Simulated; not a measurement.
**LuBi2BrO4: the band gap up the ladder of functionals**

An exercise on one series of results from a longer session: the logs are not shown, and one member is left open.

Code: an electronic-structure code. PAW datasets, plane waves. Computed at 0 K without zero-point motion; spin polarisation is off.

## The system as given

The cell was relaxed beforehand with r2SCAN+rVV10.

The symmetry is P4/mmm (No. 123, tetragonal); a = 3.836 Å, c = 9.123 Å in the conventional setting, 16.78 Å³ an atom. Near Lu stand 8 O at 2.34 Å; near Bi stand 4 O at 2.22 Å; near Br stand 8 Bi at 3.43 Å and 8 O at 3.75 Å and 4 Br at 3.84 Å; near O stand 2 Bi at 2.22 Å and 2 Lu at 2.34 Å.

Structure file:

```cif
data_structure
_symmetry_space_group_name_H-M 'P 1'
_symmetry_Int_Tables_number 1
_cell_length_a 3.8357
_cell_length_b 3.8357
_cell_length_c 9.1227
_cell_angle_alpha 90.000
_cell_angle_beta 90.000
_cell_angle_gamma 90.000
_cell_volume 134.22
loop_
_atom_site_label
_atom_site_type_symbol
_atom_site_fract_x
_atom_site_fract_y
_atom_site_fract_z
_atom_site_occupancy
Lu1 Lu 0.00000 0.00000 0.00000 1
Bi1 Bi 0.50000 0.50000 0.73087 1
Bi2 Bi 0.50000 0.50000 0.26913 1
Br1 Br 0.00000 0.00000 0.50000 1
O1 O 0.50000 0.00000 0.85337 1
O2 O 0.00000 0.50000 0.85337 1
O3 O 0.50000 0.00000 0.14663 1
O4 O 0.00000 0.50000 0.14663 1
```

Set-up of the first run:

Input file input.yaml:

```yaml
crystal:
  lattice:
    - [3.8357398374, 0.0, 0.0]
    - [0.0, 3.8357398374, 0.0]
    - [0.0, 0.0, 9.1227394494]
  atoms:
    - { symbol: Lu, position: [0.0, 0.0, 0.0] }
    - { symbol: Bi, position: [0.5, 0.5, 0.7308692448] }
    - { symbol: Bi, position: [0.5, 0.5, 0.2691307552] }
    - { symbol: Br, position: [0.0, 0.0, 0.5] }
    - { symbol: O, position: [0.5, 0.0, 0.8533731417] }
    - { symbol: O, position: [0.0, 0.5, 0.8533731417] }
    - { symbol: O, position: [0.5, 0.0, 0.1466268583] }
    - { symbol: O, position: [0.0, 0.5, 0.1466268583] }
kpoints:
  mp_grid: { grid: [6, 6, 4] }
  band_path:
    path:
      - [[0.0, 0.0, 0.0], [-9.427334162705e-52, 0.5, 0.0], [0.5, 0.5, 0.0], [0.0, 0.0, 0.0], [0.0, 0.0, 0.5], [-9.427334162705e-52, 0.5, 0.5], [0.5, 0.5, 0.5], [0.0, 0.0, 0.5]]
      - [[-9.427334162705e-52, 0.5, 0.0], [-9.427334162705e-52, 0.5, 0.5]]
      - [[0.5, 0.5, 0.0], [0.5, 0.5, 0.5]]
    npoints: 10
hamiltonian:
  xc: pbe
scf:
  occupations: { method: fermi_dirac, width: 0.02 }
  n_extra_bands: 6
output:
  forces: true
  stress: true
  eigenvalues: true
```

Started as:

```
> dft run input.yaml --threads 2 --pin off --max-ram 20275MiB --backend cpu --events-out ev --progress --plain --runs-dir out
```

Among the steps run: PBE band path; Single point with r2SCAN; HSE06; PBE+SOC at the same geometry; PBE0.

One of the session's tables, all rows but one given; the rest of the session is left out.

| level | gap (eV) |
| --- | --- |
| PBE | 1.41 |
| r2SCAN | ? |
| HSE06 | 2.33 |
| PBE+SOC | 1.22 |
| PBE0 | 3.00 |

**Question.** Estimate the row for r2SCAN.

As computed: gap (eV): 1.85. In the column «gap (eV)» it lies between PBE (1.41) and HSE06 (2.33).

Meshes: PBE 6×6×4, r2SCAN 6×6×4, HSE06 4×4×2, PBE+SOC 6×6×4, PBE0 4×4×2

In words: The gap runs from 1.22 eV (PBE+SOC) to 3.00 eV (PBE0). PBE reaches 61 % of the HSE06 value, and r2SCAN 79 %. PBE0 lies 0.67 eV above HSE06, which differs from it by screening the long-range exchange.

Caveats from the session: Warnings in the runs' records: stress scf threshold loose, stress exchange threshold loose.

Timing: 5 timed runs behind this (inputs of 8 atoms) needed 10 to 74 s of wall time each (median 25 s), on 2 threads of AMD EPYC 7R13 (Zen 3), plus one NVIDIA H100 GPU for 3 of the runs. Of these: PBE band structure, 10 s on 2 threads; r2SCAN single point, 12 s on 2 threads; HSE06 single point, 70 s on one NVIDIA H100 GPU, with 2 threads; PBE0 single point, 74 s on one NVIDIA H100 GPU, with 2 threads. Each time covers all that its run computed. The hosts were shared with other jobs. The program was a development build.
